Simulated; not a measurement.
Theory: DFT PBE, scalar-relativistic, plane waves, PAW. All cells share a 420 eV cutoff and Γ-centred k meshes spaced at most about 0.3 Å⁻¹ (about 0.25 or finer for metals, 2π included). No spin polarisation.

Temperature and zero-point effects are left out.

Question: Order these relaxed structures of V3S by energy, lowest first, with the energy over the lowest of them.
A.

```
V S
1.0
    -4.72000    4.72000    2.27402
     4.72000   -4.72000    2.27402
     4.72000    4.72000   -2.27402
V S
12 4
Direct
  0.85319 0.85319 0.18277
  0.14681 0.32958 0.00000
  0.67043 0.67043 0.81723
  0.32958 0.14681 0.00000
  0.46207 0.46207 0.39935
  0.53793 0.93728 0.00000
  0.06272 0.06272 0.60065
  0.93728 0.53793 0.00000
  0.00000 0.35755 0.35755
  0.64245 0.00000 0.64245
  0.00000 0.64245 0.64245
  0.35755 0.00000 0.35755
  0.50000 0.78881 0.28881
  0.21119 0.50000 0.71119
  0.50000 0.21119 0.71119
  0.78881 0.50000 0.28881
```

B.

```
V S
1.0
     4.59997    0.00000    0.00000
     0.00000    4.59997    0.00000
     0.00000    0.00000    4.59997
V S
6 2
Direct
  0.25000 0.00000 0.50000
  0.50000 0.75000 0.00000
  0.75000 0.00000 0.50000
  0.50000 0.25000 0.00000
  0.00000 0.50000 0.75000
  0.00000 0.50000 0.25000
  0.00000 0.00000 0.00000
  0.50000 0.50000 0.50000
```

C.

```
V S
1.0
     3.68429    0.00000    0.00000
     0.00000    3.68429    0.00000
     0.00000    0.00000    3.68429
V S
3 1
Direct
  0.50000 0.00000 0.50000
  0.00000 0.50000 0.50000
  0.50000 0.50000 0.00000
  0.00000 0.00000 0.00000
```

D.

```
V S
1.0
    -2.42892    2.42892    2.42892
     2.42892   -2.42892    2.42892
     2.42892    2.42892   -2.42892
V S
3 1
Cartesian
  2.4289 0.0000 0.0000
  0.0000 2.4289 0.0000
  0.0000 0.0000 2.4289
  0.0000 0.0000 0.0000
```

Answer: A (0 meV/atom), B (197 meV/atom), C (425 meV/atom), D (915 meV/atom). Forms: A I-42m; B Pm-3n; C Pm-3m; D Im-3m. Counting V atoms around S (those within 1.25 times the shortest such distance or 1.15 times the sum of covalent radii, 1.27 where that leaves under three): A has S 8; B has S 12; C has S 12; D has S 6. Origin: A, reached from a cell as deposited in COD; B, C and D, invented.

In Pm-3m, Im-3m an odd number of electrons in the primitive cell allows no gap without spin; a larger cell or a magnetic state could open one. No Hubbard U is applied to the 3d shell of V. Cells relaxed within their symmetry can be saddle points. Some structure types and database cells were kept out of the candidates from the start, so a known form may be missing.
